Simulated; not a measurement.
C:

```
C
1.0
     2.52210    0.00000    0.00000
    -1.26105    2.18420    0.00000
     0.00000    0.00000   12.35570
C
12
Direct
  0.66667 0.33333 0.35417
  0.33333 0.66667 0.85417
  0.66667 0.33333 0.14583
  0.33333 0.66667 0.64583
  0.66667 0.33333 0.47917
  0.33333 0.66667 0.97917
  0.66667 0.33333 0.02083
  0.33333 0.66667 0.52083
  0.00000 0.00000 0.81250
  0.00000 0.00000 0.31250
  0.00000 0.00000 0.68750
  0.00000 0.00000 0.18750
```

This is a hexagonal form of diamond, not graphite.

Base run:

* Program: an electronic-structure code
* Functional: RPBE
* Potentials or basis: built-in PAW
* Cutoff: 420 eV (not typed: the program's choice for these potentials)
* k mesh: 12 × 12 × 3
* Occupations: fermi-dirac, width 0.05 eV
* Spin: no spin polarisation

Its results: band gap on the k mesh 4.39 eV, indirect (least direct gap 5.31 eV); pressure 8.2 GPa; largest force 0.329 eV/Å.

Problem. The run is repeated on the same cell with these changes: functional from RPBE to exchange-only PBE. What comes out?

Solution. Band gap on the k mesh 4.69 eV, indirect (least direct gap 5.44 eV); pressure 32.2 GPa; largest force 0.329 eV/Å.

Caveats: the PAW data sets come from PBE, with cores solved anew for the run's functional, which leaves a small shift of forces and pressure; the pressure on the cell as given is tens of GPa (some runs).

Cost: of two timed runs behind this (inputs of 12 atoms), the shorter took 6.9 s of wall time and the longer 9.7 s, on 2 threads of Arm Neoverse V2. Of these: RPBE band structure, 9.7 s. Launch command: `dft run input.yaml --threads 2 --pin off --max-ram 5120MiB --backend cpu --events-out ev --progress --plain --runs-dir out`. The hosts were shared, and the program was a development build.
